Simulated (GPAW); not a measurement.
The system is Ag.

```
Ag
1.0
     2.93000    0.00000    0.00000
    -1.46500    2.53745    0.00000
     0.00000    0.00000    4.79000
Ag
2
Direct
  0.66667 0.33333 0.75000
  0.33333 0.66667 0.25000
```

This isn't the form of Ag at room conditions, which is fcc.

* Program: GPAW 26.7.0
* Task: relaxation of cell and atoms
* Functional: PBEsol
* Dispersion: D4
* Potentials or basis: PAW data sets generated in the run's folder for this functional
* Cutoff: 600 eV
* Basis: pw
* k mesh: 8 × 8 × 4
* Occupations: fermi-dirac, width 0.05 eV
* Spin: no spin polarisation

At the start: pressure -8.6 GPa; volume 17.81 Å³/atom.

Task: How do energy, volume and symmetry change on relaxing?

Result: Over 8 steps the energy falls by 43.6 meV/atom and the volume is 16.33 Å³/atom (-8.3 %); space group P6_3/mmc (No. 194, to 0.05 Å).

Step by step:
```tsv
step	energy change (eV)	largest force (eV/Å)	pressure (GPa)	volume (Å³)
1	0.0000	0.0000	-8.62	35.61
2	-0.0354	0.0000	-6.94	34.89
3	-0.0844	0.0000	1.58	32.31
4	-0.0865	0.0000	-0.14	32.73
5	-0.0866	0.0000	0.00	32.70
6	-0.0868	0.0000	0.25	32.63
7	-0.0870	0.0000	0.27	32.63
8	-0.0872	0.0000	0.13	32.67
```

Final structure:
```
Ag
1.0
     2.86445    0.00000    0.00000
    -1.43222    2.48068    0.00000
     0.00000    0.00000    4.59707
Ag
2
Direct
  0.66667 0.33333 0.75000
  0.33333 0.66667 0.25000
```

Caveat: the real-space grid changes only in steps as the cell moves; pairwise dispersion overbinds metals, which lowers pressure and volume.

The PBEsol+D4 cell relaxation behind this (2 atoms in its input) took 1.9 min of wall time on one thread of Intel Xeon Platinum 8559C (Emerald Rapids). The host was shared with other jobs, which can slow a run.
